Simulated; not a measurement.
Compressing HfS: a fit and a missing row

HfS, P-6m2, a = 3.399 Å, c = 3.451 Å. The structure is a Materials Project entry; whether it is the stable form wasn't checked. The program: PBE, PAW, 420 eV, Γ-centred 12×12×12 mesh on 2 atoms, Gaussian smearing 0.10 eV; no spin polarisation. Shape and atoms are relaxed at each volume; pressure is positive in compression.

```
V (Å³/atom) P (GPa)
     15.189        ?
     15.707    17.16
     16.225    10.52
     16.743     4.85
     17.261     0.00
     17.779    -4.15
     18.296    -7.68
     18.987   -11.60
```

Task: Take V0 = 17.261 Å³/atom, fit the third-order Birch–Murnaghan form to the other rows, and predict the missing pressure.

Result: With the Eulerian strain f = ½[(V0/V)^(2/3) − 1] and y = P/[3f(1 + 2f)^(5/2)], the form is the line y = B0 + 1.5 B0 (B0′ − 4) f. Rows (f, y): 0.03246, 150.6; 0.02106, 150.2; 0.01026, 149.8; -0.00976, 148.9; -0.01904, 148.2; -0.03078, 147.2. Means f = 0.0007000, y = 149.15; Σ(Δf)² = 0.003005, ΣΔfΔy = 0.1564; the slope is their ratio. y = 149.1 + 52.05 f GPa, so B0 = 149.1 GPa and B0′ = 4 + 2 × (52.05)/(3 × 149.1) = 4.23. At V = 15.189, f = 0.04450, y = 151.42 and P = 25.02 GPa. The run gave 24.91 GPa, so the fit is 0.11 GPa too high, a small miss on the scale of the series.

Spin–orbit coupling is left out, which can shift energies with elements as heavy as these.

Wall times with 2 atoms in the input, where recorded: PBE fixed-volume relaxation (7 runs), 32 to 51 s each on one thread of Intel Xeon at 2.7 GHz; PBE cell relaxation, 92 s on one thread of AMD EPYC 7571. Each time covers all that its run computed. The hosts were shared with other jobs. The program was a development build.
